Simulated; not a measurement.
# Gradients around a point defect in LiF with an F vacancy

Defect: an F vacancy, cell charge +1, 53 atoms; a supercell of LiF (rock salt type, Fm-3m) built from a structure deposited in the COD, with the ions relaxed around the defect (PBE).

```cif
data_Li27F26
_symmetry_space_group_name_H-M 'Fm-3m'
_symmetry_Int_Tables_number 225
_cell_length_a 12.0840
_cell_length_b 12.0840
_cell_length_c 12.0840
_cell_angle_alpha 90.000
_cell_angle_beta 90.000
_cell_angle_gamma 90.000
loop_
_atom_site_label
_atom_site_type_symbol
_atom_site_symmetry_multiplicity
_atom_site_Wyckoff_symbol
_atom_site_fract_x
_atom_site_fract_y
_atom_site_fract_z
Li1 Li 32 f 0.3331 0.8331 0.8331
Li2 Li 24 e 0.5000 0.0000 0.8168
Li6 Li 48 h 0.8335 0.1665 0.0000
Li27 Li 4 a 0.0000 0.5000 0.5000
F28 F 48 i 0.6631 0.1631 0.0000
F31 F 32 f 0.8337 0.1663 0.1663
F41 F 24 e 0.0000 0.5000 0.3355
```

One atom of each set is listed; the run and its k-mesh use a cell of 53 atoms with edges of 8.54, 8.54, 8.54 Å.

The vacancy sits at fractional position (0.5000, 0.0000, 0.0000).

Level of theory: DFT, PBE, plane waves and PAW, scalar-relativistic, 420 eV cutoff, Γ-centred 3×3×3 k-points, Fermi–Dirac smearing 0.01 eV, cell charge +1.

Conventions: |V_zz| ≥ |V_yy| ≥ |V_xx|, η = (V_xx − V_yy)/V_zz, C_Q = eQV_zz/h.

Moments used: Q(7Li) = -40.10 mb. A dash for C_Q marks nuclei without such a moment.

Problem. List the sites by distance from the defect with their parameters.

Solution. The run is not spin-polarised.

```csv
site,atoms alike,distance (Å),V_zz (10²¹ V/m²),η,C_Q (MHz)
Li2,6,2.21,0.13,0.00,-0.127
F28,12,2.79,-0.92,0.75,–
Li1,8,3.49,-0.019,0.00,0.018
F41,6,4.05,-0.13,0.00,–
Li6,12,4.50,-0.035,0.53,0.034
F31,8,4.93,-0.26,0.00,–
Li27,1,6.04,0.00,–,0
```

In the pure host every site is cubic and has no gradient, so all of these come from the defect and its images; values under about 0.05 can also be noise of the relaxation.

The defect repeats with the cell of 53 atoms, so it feels its images. Li6, F31 and Li27 lie about as near to a second image as to the first, so V_zz and η there (zeros too) aren't those beside a lone defect. A uniform background compensates the cell's charge. With these PAW files V_zz is typically within 2 to 3 % of all-electron values, but misses above 10 % occur on Li.

The relaxation (5 steps) took 2.8 min of wall time (2.8 min of CPU time) and 1 GiB at its peak, on 1 thread of Arm Neoverse V1 (aarch64; 8 cores open to the job, memory cap 3.0 GiB, no GPU), a shared host with a load of 1.3 a core.
